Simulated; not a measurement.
# BiCl3 — 209Bi nuclear quadrupole resonance

Cell: an entry of the Crystallography Open Database (COD), atoms as given.

```cif
data_BiCl3
_symmetry_space_group_name_H-M 'Pna2_1'
_symmetry_Int_Tables_number 33
_cell_length_a 7.6700
_cell_length_b 6.2800
_cell_length_c 9.1600
_cell_angle_alpha 90.000
_cell_angle_beta 90.000
_cell_angle_gamma 90.000
loop_
_atom_site_label
_atom_site_type_symbol
_atom_site_symmetry_multiplicity
_atom_site_Wyckoff_symbol
_atom_site_fract_x
_atom_site_fract_y
_atom_site_fract_z
Bi Bi 4 a 0.9534 0.9772 0.2500
Cl5 Cl 4 a 0.0564 0.3489 0.2517
Cl9 Cl 4 a 0.1747 0.8546 0.0649
Cl13 Cl 4 a 0.1766 0.8545 0.4348
```

One atom of each set is listed.

Method: Kohn–Sham DFT, PBE, plane waves and PAW, scalar-relativistic, 420 eV cutoff, Γ-centred 4×5×3 k-points, Fermi–Dirac smearing 0.01 eV.

209Bi: I = 9/2, Q = -516.0 mb (year-2017 value). Static lattice, zero field.

Q: At which frequencies do the 209Bi NQR lines lie?

A: For I = 9/2 and η = 0 the lines are |C_Q|/24 times 1, 2, 3 and 4; η shifts the lowest up most.

| site | atoms | V_zz (10²¹ V/m²) | C_Q (MHz) | η | line frequencies (MHz) |
| --- | --- | --- | --- | --- | --- |
| Bi | 4 | -25.4 | 317 | 0.62 | 25.6, 34.2, 36.6, 51.2 |

At Bi V_zz stands upright on the plane through its three neighbours (within 7°).

The largest force is 0.7 eV/Å, so the atoms aren't at the calculated equilibrium and relaxing them would move these values. Spin–orbit coupling is left out, which by the program's warning shifts gradients at and beside heavy atoms such as Bi by some per cent, and by up to a factor of two. Newer work puts Q(²⁰⁹Bi) near −420 mb, which would lower these couplings by about a fifth.

Hardware: 4 threads of Arm Neoverse N1 (aarch64; 36 cores open to the job, memory cap 8.0 GiB, no GPU), a shared host with a load of 0.9 a core. Wall time 47 s, CPU time 3 min, peak memory 1.4 GiB.
